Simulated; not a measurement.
# In2Pt (Damiaoite) (Fm-3m): settings compared

One crystal, In2Pt (Damiaoite), is run at these levels: RPBE+D3(BJ), RPBE+D4, revPBE+D3(BJ), BLYP; tasks: relaxation of cell and atoms.

All numbers are computed with an electronic-structure code; they aren't measurements. Logs are shortened: lines on timing, memory, paths and dates and some standing lists are left out, and cuts for length are marked.

### Step 1. The structure

It takes space group Fm-3m (No. 225, cubic). Conventional cell: a = 6.364 Å, b = 6.364 Å, c = 6.364 Å, α = 90.00°, β = 90.00°, γ = 90.00°. Around Pt (site symmetry m-3m) lie 8 In at 2.76 Å. In (site symmetry -43m) has 4 Pt at 2.76 Å as nearest neighbours.

### Step 2. Relaxation of cell and atoms, RPBE+D3(BJ)

The input, input.yaml:

```yaml
crystal:
  lattice:
    - [0.0, 3.182, 3.182]
    - [3.182, 0.0, 3.182]
    - [3.182, 3.182, 0.0]
  atoms:
    - { symbol: Pt, position: [0.0, 0.0, 0.0] }
    - { symbol: In, position: [0.75, 0.75, 0.75] }
    - { symbol: In, position: [0.25, 0.25, 0.25] }
hamiltonian:
  xc: rpbe
  pseudopotentials: { kind: paw }
  dispersion: d3bj
kpoints:
  mp_grid: { grid: [7, 7, 7] }
scf:
  occupations: { method: fermi_dirac, width: 0.05 }
output:
  forces: true
  stress: true
  eigenvalues: true
relax:
  f_tol: 0.01
  max_steps: 40
  cell: { stress_tol: 0.05 }
```

Potentials or basis: built-in PAW.

Launch:

```
> dft run input.yaml --threads 2 --pin off --max-ram 5632MiB --backend cpu --events-out ev --progress --plain --runs-dir out
```

Log:

```text
Warning: RAYON_NUM_THREADS=2 ignored (pool sized by the plan → 2); use --threads N
Engine: dft, aarch64-unknown-linux-gnu
Pseudopotentials: kind: paw
Pseudopotential: Pt, paw, valence charge 18, recommended cutoff 420 eV (normal), Pt.paw
Pseudopotential: In, paw, valence charge 13, recommended cutoff 420 eV (normal), In.paw
Functional definition: RPBE
  parameter kappa = 0.804
  parameter beta = 0.06672455060314922
  exchange = rpbe_x(kappa = kappa, mu = beta*pi^2/3)
  correlation = pbe_c(beta = beta)
Crystal: 3 atoms, lattice volume = 64.436 Å³
Basis set: ecut = 420 eV, 1243 PW (Γ), exchange–correlation on 64×64×64 points (8 copies of the dense FFT grid, shifted against one another)
Bands: 27, of which v1, the nominal top of the filled ones, is band 22 counted from 1 (21 counted from 0)
Symmetry: 48 space group operations
Space group: Fm-3m (ITA 225), of the structure as read, at distance tolerance 4.0e-5 Å
k-points: 20 of 343
Non-local potential: Pt, projectors of the file, l = 0: 3, l = 1: 2, l = 2: 2, l = 3: 1
Non-local potential: In, projectors of the file, l = 0: 2, l = 1: 2, l = 2: 2, l = 3: 2
PAW form: soft (Blöchl's): semilocal exchange-correlation on the pseudo side does not see the compensation charge
PAW frozen core: Pt, regenerated for the run's functional, and the local potential with it (the file was generated under x = pbe(κ = 0.804, μ = 0.2195149727645171), c = pbe(β = 0.06672455060314922))
PAW frozen core: In, regenerated for the run's functional, and the local potential with it (the file was generated under x = pbe(κ = 0.804, μ = 0.2195149727645171), c = pbe(β = 0.06672455060314922))
PAW one-centre angular grid: Pt, 590 points (default); XC on 64 Gauss nodes
PAW one-centre angular grid: In, 590 points (default); XC on 64 Gauss nodes
Initial density: superposition of atomic densities (neutral atoms: chi_scale 0, normalization atom), corrected by the library's trained network
Initial wavefunctions: pseudopotential atomic-orbital guess
Functional: x = rpbe, c = pbe(β = 0.06672455060314922)
SCF iter   1: F=—  HF=-23758.651148 eV  |F-HF|=—  |Δ(HF+E_count)|=         —  Δρ=3.27e-3  dr2=6.03e-3  ethr=1.77e-3  ⟨swp⟩=6.2  Hψ=2257  notcnv=0
preconditioner: auto → LDOS  [insulator: Δε(μ)=0.163 eV  Ē_g=14.203 eV  σ=0.050 eV  W_gap=0.63  n_scr=14 (ndim 8)  ℏωp=27.8 eV  f_vac=0.035  D(μ)=1.60/eV (n_scr^D=14)  ε∞_Penn≈4.8  β→1.0]
SCF iter   2: F=—  HF=-23758.651081 eV  |F-HF|=—  |Δ(HF+E_count)|=   6.64e-5  Δρ=2.23e-3  dr2=2.32e-3  ethr=1.37e-5  ⟨swp⟩=2.0  Hψ=1151  notcnv=0  defer=9
SCF iter   3: F=—  HF=-23758.650057 eV  |F-HF|=—  |Δ(HF+E_count)|=   1.02e-3  Δρ=2.72e-4  dr2=5.44e-5  ethr=5.27e-6  ⟨swp⟩=2.0  Hψ=883  notcnv=0  defer=9
SCF iter   4: F=—  HF=-23758.650066 eV  |F-HF|=—  |Δ(HF+E_count)|=   9.35e-6  Δρ=6.96e-5  dr2=4.78e-6  ethr=1.24e-7  ⟨swp⟩=2.0  Hψ=885  notcnv=0  defer=9
SCF iter   5: F=—  HF=-23758.650068 eV  |F-HF|=—  |Δ(HF+E_count)|=   2.03e-6  Δρ=2.61e-5  dr2=5.25e-7  ethr=1.09e-8  ⟨swp⟩=2.0  Hψ=685  notcnv=0  defer=9
SCF iter   6: F=-23758.650068 eV  HF=-23758.650068 eV  |F-HF|=2.11e-8  |Δ(HF+E_count)|=   9.77e-8  Δρ=4.56e-6  dr2=2.29e-8  ethr=2.27e-10  ⟨swp⟩=6.3  Hψ=2457  notcnv=0
SCF 1 converged in 6 iterations: F = -23758.650068 eV  dr2 = 2.29e-8
relax step   1: F+E_penalty+E_count = -23758.65006814 eV  Δ(F+E_penalty+E_count) = +0.000e0 eV  max|allowed force component| = 3.084e-17 eV/Å  Δτ_max = 0.0000 Å  P = -13.884 GPa  Ω = 64.436 Å³  (6 SCF iters, dr2 threshold 1.00e-7 eV, accepted)
Crystal: 3 atoms, lattice volume = 55.464 Å³
Basis set: ecut = 420 eV, 1067 PW (Γ), exchange–correlation on 64×64×64 points (8 copies of the dense FFT grid, shifted against one another)
Initial density: handed on by an earlier stage of this run
Initial wavefunctions: those handed on with the density
[... 19 lines left out ...]
SCF 3 converged in 5 iterations: F = -23758.979040 eV  dr2 = 1.56e-7
relax step   3: F+E_penalty+E_count = -23758.97904033 eV  Δ(F+E_penalty+E_count) = -4.152e-2 eV  max|allowed force component| = 9.252e-17 eV/Å  Δτ_max = 0.0000 Å  P = -1.382 GPa  Ω = 58.153 Å³  energy of the carried Pulay correction = +3.604e-3 eV  (5 SCF iters, dr2 threshold 3.00e-7 eV, accepted)
Crystal: 3 atoms, lattice volume = 57.666 Å³
iter 1 solved again at ethr=5.15e-7 eV; its pass at ethr=3.10e-3 eV (dr2=2.26e-4 eV) is discarded
SCF iter   1: F=—  HF=-23758.981551 eV  |F-HF|=—  |Δ(HF+E_count)|=         —  Δρ=5.35e-4  dr2=2.08e-4  ethr=5.15e-7  ⟨swp⟩=2.5  Hψ=2731  notcnv=0
preconditioner: auto → LDOS  [metal: Δε(μ)=0.040 eV  Ē_g=14.879 eV  σ=0.050 eV  W_gap=0.20  n_scr=14 (ndim 8)  ℏωp=29.3 eV  f_vac=0.027  D(μ)=2.45/eV (n_scr^D=14)  β→1.0]
SCF iter   2: F=—  HF=-23758.981520 eV  |F-HF|=—  |Δ(HF+E_count)|=   3.12e-5  Δρ=1.38e-4  dr2=6.47e-6  ethr=4.72e-7  ⟨swp⟩=2.0  Hψ=659  notcnv=0
SCF iter   3: F=—  HF=-23758.981524 eV  |F-HF|=—  |Δ(HF+E_count)|=   3.94e-6  Δρ=7.06e-5  dr2=3.49e-6  ethr=6.82e-10  ⟨swp⟩=7.1  Hψ=2576  notcnv=0
SCF iter   4: F=-23758.981523 eV  HF=-23758.981523 eV  |F-HF|=7.02e-9  |Δ(HF+E_count)|=   6.23e-7  Δρ=1.15e-5  dr2=8.82e-8  ethr=6.82e-10  ⟨swp⟩=3.5  Hψ=2159  notcnv=0
SCF 4 converged in 4 iterations: F = -23758.981523 eV  dr2 = 8.82e-8
relax step   4: F+E_penalty+E_count = -23758.98152301 eV  Δ(F+E_penalty+E_count) = -2.483e-3 eV  max|allowed force component| = 1.041e-16 eV/Å  Δτ_max = 0.0000 Å  P = -0.040 GPa  Ω = 57.666 Å³  energy of the carried Pulay correction = +3.908e-3 eV  (4 SCF iters, dr2 threshold 3.00e-7 eV, accepted)
Basis set: ecut = 420 eV, 1139 PW (Γ), exchange–correlation on 60×60×60 points (8 copies of the dense FFT grid, shifted against one another)
Initial wavefunctions: pseudopotential atomic-orbital guess (no wavefunctions were taken with the density)
iter 1 solved again at ethr=3.59e-8 eV; its pass at ethr=3.10e-3 eV (dr2=1.58e-5 eV) is discarded
SCF iter   1: F=—  HF=-23758.977320 eV  |F-HF|=—  |Δ(HF+E_count)|=         —  Δρ=3.29e-4  dr2=1.08e-5  ethr=3.59e-8  ⟨swp⟩=3.6  Hψ=3870  notcnv=0
preconditioner: auto → LDOS  [metal: Δε(μ)=0.041 eV  Ē_g=14.880 eV  σ=0.050 eV  W_gap=0.20  n_scr=14 (ndim 8)  ℏωp=29.3 eV  f_vac=0.025  D(μ)=2.45/eV (n_scr^D=14)  β→1.0]
SCF iter   2: F=—  HF=-23758.977331 eV  |F-HF|=—  |Δ(HF+E_count)|=   1.11e-5  Δρ=1.05e-4  dr2=3.88e-6  ethr=2.44e-8  ⟨swp⟩=2.0  Hψ=974  notcnv=0
SCF iter   3: F=—  HF=-23758.977326 eV  |F-HF|=—  |Δ(HF+E_count)|=   4.49e-6  Δρ=2.67e-5  dr2=2.68e-7  ethr=8.83e-9  ⟨swp⟩=2.0  Hψ=894  notcnv=0
SCF iter   4: F=—  HF=-23758.977326 eV  |F-HF|=—  |Δ(HF+E_count)|=   8.15e-8  Δρ=3.82e-6  dr2=5.76e-9  ethr=6.09e-10  ⟨swp⟩=2.2  Hψ=862  notcnv=0
SCF iter   5: F=—  HF=-23758.977326 eV  |F-HF|=—  |Δ(HF+E_count)|=  6.77e-10  Δρ=6.05e-7  dr2=1.84e-10  ethr=1.31e-11  ⟨swp⟩=2.0  Hψ=898  notcnv=0
SCF iter   6: F=-23758.977326 eV  HF=-23758.977326 eV  |F-HF|=3.64e-12  |Δ(HF+E_count)|=    0.00e0  Δρ=1.67e-7  dr2=2.83e-11  ethr=1.00e-12  ⟨swp⟩=6.0  Hψ=2430  notcnv=0
SCF 5 converged in 6 iterations: F = -23758.977326 eV  dr2 = 2.83e-11
relax step   5: F+E_penalty+E_count = -23758.97732610 eV  Δ(F+E_penalty+E_count) = +4.197e-3 eV  max|allowed force component| = 6.245e-17 eV/Å  Δτ_max = 0.0000 Å  P = -0.036 GPa  Ω = 57.666 Å³  stress off target by 3.64e-2 GPa  SCF on the basis re-selected at this cell (its energy is not comparable with the rows above)  (6 SCF iters)
basis re-selected at this cell: Δ(F+E_penalty+E_count) = +4.197e-3 eV, ΔP = +0.003 GPa vs the last step (what re-selecting the basis moved, of the pressure what is left beyond the Pulay correction that the steps carried, after the strain that the cell walked since its last selection, with what the two solves' SCF thresholds leave and, on support functions, any second-order correction that the steps lacked; it is no measure of the basis error at this ecutwfc). The dense FFT grid was sized anew with the basis: this SCF ran on 30×30×30 points, the steps before it on 32×32×32, so part of this shift can come from that change (see relax.cell in the input reference). This SCF's stress stands 3.64e-2 GPa from its target on what of the cell is left free (relax.cell.stress_tol is 5.00e-2 GPa) and its largest allowed force component is 6.25e-17 eV/Å (relax.f_tol is 1.00e-2 eV/Å): within both
SCF converged after 6 iterations
Free energy (F): -23758.977326 eV
Harris-Foulkes:  -23758.977326 eV  (|F-HF|=3.64e-12)
Internal energy: -23758.959347 eV  (E = F + TS)
E sigma→0 (E₀):  -23758.968337 eV
Entropy (-TS):   -0.017979 eV (-5.993 meV/atom)
Fermi energy:    15.905688 eV
--- Per-component energies (eV) ---
  E_band       = -174.844422
  E_kinetic    = 1136.544203
  E_local      = -4057.436532  (includes V_loc(G=0)·N_el)
  E_nonlocal   = 933.176149
  E_hartree    = 1609.576176
  E_xc         = -698.625739
  E_vxc        = -507.735628  (∫ρ·V_xc dr)
  E_paw        = -17796.329455  (= ΣΔE_a)
  E_vpaw       = -898.544936  (= ΣTr[D̂ρ^β])
  E_aug_tail   = 0.000274  (compensation charges beyond the density's cutoff)
  E_ewald      = -4876.875701
  E_disp       = -9.086113  (pairwise vdW)
  E_core_change = 0.097391  (= ΣΔE_core)
  E_smearing   = -0.017979  (= −TS)
  E_closure    = 0.000000  (closes the sum)
  Σ components = -23758.977326   (vs F -23758.977326, Δ=0.00e0)
--- Forces (eV/Å), atoms counted from 1 ---
  atom   1  Pt    -0.00000000     0.00000000     0.00000000
  atom   2  In     0.00000000     0.00000000     0.00000000
  atom   3  In    -0.00000000    -0.00000000    -0.00000000
  max |Σ_I F_I| component: 3.70e-17 eV/Å
--- Stress (GPa, compression-positive) ---
       -0.036363       0.000000       0.000000
        0.000000      -0.036363       0.000000
        0.000000       0.000000      -0.036363
  P = ⅓ Tr σ = -0.0364 GPa (-0.364 kbar)
--- Band table (eV; the first three rows and the last of 20) ---
  k-point 0: bands = ["-82.6945", "-37.0036", "-37.0036", "-37.0036", "0.7984", "0.7984", "1.0568", "1.0568", "1.0568", "1.4884", "1.4884", "1.4884", "1.8072", "1.8072", "5.0736", "11.0737", "11.0737", "11.0737", "12.6499", "12.6499", "17.7912", "20.8530", "20.8530", "20.8530", "21.0881", "21.0881", "21.0881"]
  k-point 1: bands = ["-82.6945", "-37.0039", "-37.0036", "-37.0036", "0.8462", "0.8462", "1.0509", "1.0782", "1.0782", "1.4686", "1.4686", "1.4825", "1.7519", "1.7519", "5.3621", "10.7707", "11.1932", "11.1932", "12.5892", "12.5892", "17.2045", "18.7809", "19.6046", "19.6046", "21.5383", "21.7101", "21.7101"]
  k-point 2: bands = ["-82.6945", "-37.0043", "-37.0036", "-37.0036", "0.9798", "0.9798", "1.0693", "1.1378", "1.1378", "1.4117", "1.4117", "1.4316", "1.6034", "1.6034", "6.1898", "10.1098", "11.4332", "11.4332", "12.5268", "12.5268", "14.6086", "18.3827", "18.3827", "19.1480", "20.7767", "21.4473", "21.4473"]
  k-point 19: bands = ["-82.6944", "-37.0045", "-37.0043", "-37.0036", "1.0327", "1.0338", "1.0504", "1.1646", "1.2895", "1.2996", "1.3449", "1.4480", "1.4825", "1.5547", "9.2737", "9.6542", "10.6824", "11.3520", "12.3591", "12.5264", "13.1396", "13.4226", "14.9877", "20.1449", "22.1790", "22.6233", "23.6648"]
--- Relaxed structure (4 steps of the walk, 4 accepted, 1 SCFs on fresh bases) ---
  F+E_penalty+E_count = -23758.97732610 eV   max|allowed force component| = 6.245e-17 eV/Å   (the final SCF, on the basis selected at the relaxed cell)
  cell:  # Å, volume = 57.6657 Å³
    - [-1.5413500455611575e-33, 3.06640284650429, 3.0664028465042894]
    - [3.06640284650429, -2.1018409579591895e-33, 3.0664028465042894]
    - [3.06640284650429, 3.06640284650429, -1.6814727708555446e-33]
  atoms:
    - { symbol: Pt, position: [2.370040920999197e-33, -2.744701730975926e-33, -1.13230997703176e-33] }
    - { symbol: In, position: [0.75, 0.75, 0.7499999999999998] }
    - { symbol: In, position: [0.25, 0.25, 0.25] }
```

It took 5 s on 2 threads of Arm Neoverse V2, shared host; peak memory 0.36 GiB.

Results:

| Property | Result |
| --- | --- |
| Free energy | -23758.9773 eV |
| Relaxed volume | 19.22 Å³/atom |
| Relaxed cell | a = 4.337 Å, b = 4.337 Å, c = 4.337 Å, α = 60.00°, β = 60.00°, γ = 60.00° |
| Space group after relaxing (to 0.05 Å) | Fm-3m (No. 225) |
| Energy gained by relaxing | 109.1 meV/atom |
| Ionic steps | 5 |
| Pressure after relaxing | 0.0 GPa |
| Band gap on the k mesh | none (metal or under the smearing width) |

Step by step:
| step | energy change (eV) | largest force (eV/Å) | volume (Å³) |
| --- | --- | --- | --- |
| 1 | 0.0000 | 0.0000 | 64.44 |
| 2 | -0.2875 | 0.0000 | 55.46 |
| 3 | -0.3290 | 0.0000 | 58.15 |
| 4 | -0.3315 | 0.0000 | 57.67 |
| 5 | -0.3273 | 0.0000 | 57.67 |

Final structure:
```
Pt In
1.0
     0.00000    3.06640    3.06640
     3.06640    0.00000    3.06640
     3.06640    3.06640    0.00000
Pt In
1 2
Cartesian
  0.0000 0.0000 0.0000
  4.5996 4.5996 4.5996
  1.5332 1.5332 1.5332
```

Caveat: the plane-wave basis is chosen anew once the cell has moved, so the energies of steps on either side of that aren't comparable; the volume moved by -11 % from the deposited cell, more than functionals usually miss; pairwise dispersion overbinds metals, which lowers pressure and volume; the PAW data sets come from PBE, with cores solved anew for the run's functional, which leaves a small shift of forces and pressure. Spin-orbit coupling is left out, which matters for the levels of Pt.

### Step 3. Relaxation of cell and atoms, RPBE+D4

Edit input.yaml of step 2 so:

```diff
@@ -12,3 +12,3 @@
   pseudopotentials: { kind: paw }
-  dispersion: d3bj
+  dispersion: d4
 kpoints:
```

Potentials or basis: built-in PAW.

Launch:

```
> dft run input.yaml --threads 2 --pin off --max-ram 5632MiB --backend cpu --events-out ev --progress --plain --runs-dir out
```

Run time: 5.2 s. Hardware: 2 threads of Arm Neoverse V2, shared host; peak memory 0.36 GiB.

The run converged. Its results:

```
Free energy                            : -23753.0613 eV
Relaxed volume                         : 21.87 Å³/atom
Relaxed cell                           : a = 4.528 Å, b = 4.528 Å, c = 4.528 Å, α = 60.00°, β = 60.00°, γ = 60.00°
Space group after relaxing (to 0.05 Å) : Fm-3m (No. 225)
Energy gained by relaxing              : 2.3 meV/atom
Ionic steps                            : 4
Pressure after relaxing                : 0.0 GPa
Band gap on the k mesh                 : none (metal or under the smearing width)
```

Step by step:
| step | energy change (eV) | largest force (eV/Å) | volume (Å³) |
| --- | --- | --- | --- |
| 1 | 0.0000 | 0.0000 | 64.44 |
| 2 | -0.0064 | 0.0000 | 65.69 |
| 3 | -0.0064 | 0.0000 | 65.62 |
| 4 | -0.0070 | 0.0000 | 65.62 |

Final structure:
```yaml
crystal:
  lattice:
    - [0.00000, 3.20143, 3.20143]
    - [3.20143, 0.00000, 3.20143]
    - [3.20143, 3.20143, 0.00000]
  atoms:
    - { symbol: Pt, position: [0.00000, 0.00000, 0.00000] }
    - { symbol: In, position: [0.75000, 0.75000, 0.75000] }
    - { symbol: In, position: [0.25000, 0.25000, 0.25000] }
```

Levels at points of the mesh, in eV from the Fermi level:
```tsv
k point	band 19	band 20	band 21	band 22	band 23	band 24	band 25	band 26
(0.00, 0.00, 0.00)	-2.85	-2.85	1.03	4.39	4.39	4.39	4.69	4.69
```

Caveat: the plane-wave basis is chosen anew once the cell has moved, so the energies of steps on either side of that aren't comparable; pairwise dispersion overbinds metals, which lowers pressure and volume; the PAW data sets come from PBE, with cores solved anew for the run's functional, which leaves a small shift of forces and pressure. Zero-point motion and thermal expansion aren't in these numbers.

### Step 4. Relaxation of cell and atoms, revPBE+D3(BJ)

Edit input.yaml of step 3 so:

```diff
@@ -10,5 +10,5 @@
 hamiltonian:
-  xc: rpbe
+  xc: revpbe
   pseudopotentials: { kind: paw }
-  dispersion: d4
+  dispersion: d3bj
 kpoints:
```

Launch:

```
> dft run input.yaml --threads 2 --pin off --max-ram 5632MiB --backend cpu --events-out ev --progress --plain --runs-dir out
```

It took 4.1 s on 2 threads of Arm Neoverse V2, shared host; peak memory 0.36 GiB.

The run converged. Its results:

```
Free energy                            : -23744.3159 eV
Relaxed volume                         : 21.63 Å³/atom
Relaxed cell                           : a = 4.510 Å, b = 4.510 Å, c = 4.510 Å, α = 60.00°, β = 60.00°, γ = 60.00°
Space group after relaxing (to 0.05 Å) : Fm-3m (No. 225)
Energy gained by relaxing              : 0.3 meV/atom
Ionic steps                            : 3
Pressure after relaxing                : 0.0 GPa
Band gap on the k mesh                 : none (metal or under the smearing width)
```

Step by step:
| step | energy change (eV) | largest force (eV/Å) | volume (Å³) |
| --- | --- | --- | --- |
| 1 | 0.0000 | 0.0000 | 64.44 |
| 2 | -0.0008 | 0.0000 | 64.88 |
| 3 | -0.0009 | 0.0000 | 64.88 |

Final structure:
```
CELL_PARAMETERS angstrom
0.00000 3.18928 3.18928
3.18928 0.00000 3.18928
3.18928 3.18928 0.00000
ATOMIC_POSITIONS crystal
Pt 0.00000 0.00000 0.00000
In 0.75000 0.75000 0.75000
In 0.25000 0.25000 0.25000
```

Levels at points of the mesh, in eV from the Fermi level:
```
           k point  band 20  band 21  band 22  band 23  band 24  band 25
(0.00, 0.00, 0.00)    -2.88     1.08     4.44     4.44     4.44     4.73
```

Caveat: the plane-wave basis is chosen anew once the cell has moved, so the energies of steps on either side of that aren't comparable; pairwise dispersion overbinds metals, which lowers pressure and volume; the PAW data sets come from PBE, with cores solved anew for the run's functional, which leaves a small shift of forces and pressure.

[end of part 1 of 2]
